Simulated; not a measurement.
## Na: other elements on the same sites

These are results of DFT PBE, scalar-relativistic, plane waves, PAW, not measurements. Run with 420 eV cutoff, 16×16×16 k-mesh, Gaussian smearing of 0.10 eV, no spin polarisation.

Reference structure (relaxed):

```
Na
1.0
    -1.87541    1.87541    2.62889
     1.87541   -1.87541    2.62889
     1.87541    1.87541   -2.62889
Na
1
Direct
  0.00000 0.00000 0.00000
```

Each substitution replaces an element on all its sites; cell and atoms are then relaxed within the symmetry of the start. The crystals needn't be the stable forms of their compositions. Lengths are those of the primitive cell. Mesh and smearing follow each crystal's size and gap, and all runs are without spin polarisation.

Spin-orbit coupling is left out, which matters for the bands and energies of heavy elements.

(1) Give the relaxed structure after Na→Mg.

(2) Give the relaxed structure after Na→Cu.

Results:

(1)
```
Mg
1.0
    -1.60191    1.60191    2.25551
     1.60191   -1.60191    2.25551
     1.60191    1.60191   -2.25551
Mg
1
Direct
  0.00000 0.00000 0.00000
```
Symmetry: I4/mmm, No. 139, tetragonal system. The conventional cell has a = 3.204 Å, b = 3.204 Å, c = 4.511 Å, α = 90.00°, β = 90.00°, γ = 90.00°. Around Mg (site symmetry 4/mmm) lie 12 Mg at 3.20 Å.

(2)
```
Cu
1.0
    -1.28367    1.28367    1.81344
     1.28367   -1.28367    1.81344
     1.28367    1.28367   -1.81344
Cu
1
Direct
  0.00000 0.00000 0.00000
```
It takes space group Fm-3m (No. 225, cubic). Conventional cell: a = 3.629 Å, b = 3.629 Å, c = 3.629 Å, α = 90.00°, β = 90.00°, γ = 90.00°. Around Cu (site symmetry m-3m) lie 12 Cu at 2.57 Å.

Run times: 7 of the runs behind this (PBE cell relaxation) needed 6.8 to 28 s of wall time each (median 11 s), on 1 to 4 threads of Intel Xeon at 2.3 GHz (where recorded). Launch command of the longest: `dft run input.yaml --threads 1 --pin off --max-ram 1331MiB --backend cpu --events-out ev --progress --plain --runs-dir out`. Some hosts were shared with other jobs. The program was a development build.
